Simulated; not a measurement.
TlCrTe2 (P-3m1): majority and minority states

The geometry is a structure from the Materials Project, held fixed and not relaxed.

Settings: PBE, 8×8×4 k mesh, Fermi–Dirac smearing of 0.1 eV. LAPW is all-electron LAPW. Site moments are integrated in spheres about the atoms. DFT+U (Dudarev's form): U = 4.0 eV on Cr d.

The input and its command:

```yaml
crystal:
  lattice:
    - [4.1098329924, 0.0, 0.0]
    - [-2.0549164962, 3.5592197767, 0.0]
    - [0.0, 0.0, 7.94888338]
  atoms:
    - { symbol: Cr, position: [0.0, 0.0, 0.5], spin: 3.0 }
    - { symbol: Tl, position: [0.0, 0.0, 0.0] }
    - { symbol: Te, position: [0.6666666667, 0.3333333333, 0.68330262] }
    - { symbol: Te, position: [0.3333333333, 0.6666666667, 0.31669738] }
magnetization:
  spin_polarized: true
kpoints:
  mp_grid: { grid: [8, 8, 4] }
scf:
  occupations: { method: fermi_dirac, width: 0.1 }
hamiltonian:
  xc: pbe
  pseudopotentials: { kind: all_electron, lapw: { basis_error: 0.001 } }
  hubbard: { sites: [{ species: Cr, l: d, u_eff: 4 }] }
output:
  forces: true
  stress: true
  eigenvalues: true
  hubbard: { sites: [{ species: Cr, l: d }] }
  populations: true
  dos: { projected: true, de: 0.1, e_range: [-10, 8] }
```

Command: `dft run input.yaml --threads 2 --pin off --max-ram 6144MiB --backend cpu --events-out ev --progress --plain --runs-dir out`

Problem. Give the density of states by spin, smoothed by a Gaussian of 0.15 eV.

Solution. 
```
E − E_F (eV)  majority (states/eV/cell)  minority (states/eV/cell)
       -7.00                       0.08                       0.04
       -6.60                       0.34                       0.30
       -6.20                       0.96                       0.86
       -5.80                       1.11                       1.29
       -5.40                       0.08                       0.04
       -5.00                       0.72                       0.00
       -4.60                       1.42                       0.21
       -4.20                       1.80                       0.84
       -3.80                       2.19                       1.37
       -3.40                       2.64                       1.43
       -3.00                       3.94                       0.97
       -2.60                       2.32                       1.05
       -2.20                       1.84                       1.77
       -1.80                       1.82                       2.44
       -1.40                       1.44                       2.03
       -1.00                       1.01                       1.58
       -0.60                       0.61                       0.80
       -0.20                       0.68                       0.37
        0.20                       1.36                       0.11
        0.60                       1.38                       0.02
        1.00                       1.50                       0.16
        1.40                       0.89                       0.58
        1.80                       0.58                       0.83
        2.20                       0.65                       0.61
        2.60                       0.58                       1.34
        3.00                       0.87                       2.14
        3.40                       1.14                       2.40
        3.80                       1.48                       2.94
        4.20                       1.67                       3.62
```
Site moments (μB): Cr1 3.80, Tl2 -0.03, Te3 -0.32, Te4 -0.32. Cell moment 3.14 μB.

Löwdin populations of d and f shells (filled inner shells left out):

```json
{"shell": "Cr1 3d", "up": "4.43", "down": "0.43"}
```

Further occupied bands lie below the window, the nearest with its top at -10.3 eV.

Spin–orbit coupling is left out although heavy atoms are present. None of this fixes the real material's magnetic order: only patterns that fit the cell were computed, without spin fluctuations and on one mesh and smearing, with a functional that can overstate moments.

Cost: the run behind this (4 atoms in its input) took 12 min of wall time on 2 threads of Arm Neoverse V2, with a peak memory of 3.3 GiB. The host was shared, and the program was a development build.
